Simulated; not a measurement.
Here is a calculation.

File input.yaml:

```yaml
crystal:
  lattice:
    - [3.864, 0.0, 0.0]
    - [0.0, 3.864, 0.0]
    - [0.0, 0.0, 3.864]
  atoms:
    - { symbol: Hg, position: [0.005496, 0.002562, 0.002801] }
    - { symbol: La, position: [0.500443, 0.501298, 0.492898] }
hamiltonian:
  xc: pbe
  pseudopotentials: { kind: paw }
kpoints:
  mp_grid: { grid: [7, 7, 7] }
scf:
  occupations: { method: fermi_dirac, width: 0.05 }
output:
  forces: true
  stress: true
  eigenvalues: true
```

Potentials or basis: built-in PAW.

Launch:

```console
$ dft run input.yaml --threads 2 --pin off --max-ram 5120MiB --backend cpu --events-out ev --progress --plain --runs-dir out
```

Question: Estimate the pressure.

Answer: 2.2 GPa.

Question: What does it give for the largest force?

Answer: 0.086 eV/Å.

Forces in eV/Å, atoms in the order of the input:
```
Hg  -0.039 -0.010 -0.076
La   0.039  0.010  0.076
```

The run has no spin-orbit coupling, so splittings on Hg, La are missing.

Timing: the PBE single point behind this (2 atoms in its input) took 9.9 s (wall time) on 2 threads of Arm Neoverse V1, with a peak memory of 0.49 GiB. The host was shared, and the program was a development build.
